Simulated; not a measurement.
Input and command of a calculation (plane waves; scalar-relativistic PAW potentials unless the input names others):

```yaml
crystal:
  lattice:
    - [0.0, 2.6204846986, 2.6204846986]
    - [2.6204846986, 0.0, 2.6204846986]
    - [2.6204846986, 2.6204846986, 0.0]
  atoms:
    - { symbol: Ca, position: [0.0, 0.0, 0.0] }
    - { symbol: F, position: [0.25, 0.25, 0.25] }
    - { symbol: F, position: [0.75, 0.75, 0.75] }
basis:
  ecutwfc: 420
kpoints:
  mp_grid: { grid: [8, 7, 9] }
hamiltonian:
  xc: pbesol
scf:
  occupations: { method: fixed }
  max_iter: 50
output:
  forces: true
  eigenvalues: true
  stress: true
```

```bash
dft run input.yaml --threads 1 --pin off --max-ram 3072MiB --backend cpu --events-out ev --progress --plain --runs-dir out
```

Abridged log:
```
Warning: crystal.symmetry: narrowed to the stabiliser of the k-point mesh — unitary ops 48 → 2; excluded 46 operations that carry a point of the 8×7×9 mesh (shift [0, 0, 0]) off the mesh (the run samples exactly the mesh kpoints.mp_grid names, as under crystal.symmetry.detect: false, and its converged state has the mesh's symmetry, not the crystal's; ε∞, the Born charges and the force constants of a linear response (`dielectric:` by the response, `phonons.method: dfpt`) are averaged over those of the crystal's operations that the state keeps within a tolerance, where `mesh_tensors`, `unaverage ...
Pseudopotentials: kind: paw
Pseudopotential: Ca, paw, valence charge 10, recommended cutoff 420 eV (normal)
Pseudopotential: F, paw, valence charge 7, recommended cutoff 420 eV (normal)
Functional definition: PBEsol
Crystal: 3 atoms, lattice volume = 35.989 Å³
Basis set: ecut = 420 eV, 725 PW (Γ), exchange–correlation on 50×50×50 points (8 copies of the dense FFT grid, shifted against one another)
Bands: 16, of which v1, the nominal top of the filled ones, is band 12 counted from 1 (11 counted from 0)
Symmetry: 2 space group operations
k-points: 253 of 504
Initial density: superposition of atomic densities (neutral atoms: chi_scale 0, normalization atom), corrected by the library's trained network
Initial wavefunctions: pseudopotential atomic-orbital guess
Functional: x = pbesol(κ = 0.804, μ = 0.12345679), c = pbesol(β = 0.046)
SCF iter   1: F=—  HF=-3400.781784 eV  |F-HF|=—  |Δ(HF+E_count)|=         —  Δρ=1.41e-2  dr2=4.36e-2  ethr=1.77e-3  ⟨swp⟩=4.7  Hψ=21298  notcnv=0  defer=317
SCF iter   2: F=—  HF=-3400.769129 eV  |F-HF|=—  |Δ(HF+E_count)|=   1.27e-2  Δρ=5.39e-3  dr2=5.55e-3  ethr=1.82e-4  ⟨swp⟩=2.0  Hψ=9166  notcnv=0  defer=492
SCF iter   3: F=—  HF=-3400.767425 eV  |F-HF|=—  |Δ(HF+E_count)|=   1.70e-3  Δρ=9.00e-4  dr2=1.95e-4  ethr=2.31e-5  ⟨swp⟩=2.1  Hψ=6234  notcnv=0  defer=498
SCF iter   4: F=—  HF=-3400.767474 eV  |F-HF|=—  |Δ(HF+E_count)|=   4.87e-5  Δρ=2.90e-4  dr2=9.01e-6  ethr=8.13e-7  ⟨swp⟩=2.6  Hψ=7308  notcnv=0  defer=498
SCF iter   5: F=—  HF=-3400.767751 eV  |F-HF|=—  |Δ(HF+E_count)|=   2.78e-4  Δρ=3.58e-5  dr2=3.62e-7  ethr=3.76e-8  ⟨swp⟩=2.0  Hψ=5914  notcnv=0  defer=82
SCF iter   6: F=-3400.767752 eV  HF=-3400.767752 eV  |F-HF|=1.51e-8  |Δ(HF+E_count)|=   1.90e-7  Δρ=4.52e-6  dr2=4.46e-9  ethr=4.17e-10  ⟨swp⟩=6.6  Hψ=22490  notcnv=0
SCF 1 converged in 6 iterations: F = -3400.767752 eV  dr2 = 4.46e-9
SCF converged after 6 iterations
Free energy (F): -3400.767752 eV
Harris-Foulkes:  -3400.767752 eV  (|F-HF|=1.51e-8)
Internal energy: -3400.767752 eV  (E = F + TS)
E sigma→0 (E₀):  -3400.767752 eV
Fermi energy:    4.461517 eV
--- Forces (eV/Å), atoms counted from 1 ---
  atom   1  Ca     0.00000000     0.00000000     0.00000000
  atom   2  F     -0.00000282     0.00000447     0.00000268
  atom   3  F      0.00000282    -0.00000447    -0.00000268
--- Stress (GPa, compression-positive) ---
       10.990172      -0.000081       0.000242
       -0.000081      10.990381       0.000167
        0.000242       0.000167      10.990289
  P = ⅓ Tr σ = 10.9903 GPa (109.903 kbar)
```

One setting here is unusual or wrong in general: a mesh that breaks the symmetry (kpoints.mp_grid.grid: [8, 8, 8] → [8, 7, 9]). For this cell it did little harm to the result: the run converged in 6 SCF iterations with an energy at zero smearing 0.03 meV/atom above the reference's, pressure 10.99 GPa, largest force 0.000 eV/Å, gap on the mesh 7.89 eV. The program drops the symmetry operations that the mesh breaks, which leaves more k-points to solve, 253 here. A reference run on usual settings, whose relaxation ended at this geometry, converged, and the end of its own relaxation has pressure 10.99 GPa, largest force 0.000 eV/Å, gap on the mesh 7.86 eV (its cell was held, or driven to that pressure on purpose).

Time: 7.3 s on 1 thread of Arm Neoverse V1 (shared host), peak memory 0.37 GiB.